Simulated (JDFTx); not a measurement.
CdS (Greenockite):

```
CELL_PARAMETERS angstrom
4.15000 0.00000 0.00000
-2.07500 3.59401 0.00000
0.00000 0.00000 6.73700
ATOMIC_POSITIONS crystal
Cd 0.66667 0.33333 0.50000
Cd 0.33333 0.66667 0.00000
S 0.66667 0.33333 0.87500
S 0.33333 0.66667 0.37500
```

Base run:

| Item | Value |
| --- | --- |
| Program | JDFTx 1.7.0 (patched build) |
| Functional | PBE |
| Potentials or basis | PseudoDojo-SR-PBE-0.5-standard |
| Cutoff | 1388 eV |
| Density cutoff | 11102 eV |
| k mesh | 7 × 7 × 4 |
| Occupations | fermi-dirac, width 0.05 eV |
| Spin | no spin polarisation |

Its results: band gap on the k mesh 1.20 eV, direct; largest force 0.068 eV/Å.

Task: The run is repeated on the same cell with these changes: functional from PBE to PBEsol; potentials or basis from PseudoDojo-SR-PBE-0.5-standard to PseudoDojo-SR-PBEsol-0.4.1-standard with smoothed tails. What comes out?

Result: Band gap on the k mesh 1.06 eV, direct; largest force 0.065 eV/Å.

Wall-clock times with 4 atoms in the input: PBE single point, 8.3 min on one thread of Arm Neoverse V2; PBEsol single point, 10 min on one thread of Arm Neoverse V1. The times give a sense of scale, and aren't a controlled comparison. The hosts were shared with other jobs, which can slow a run.
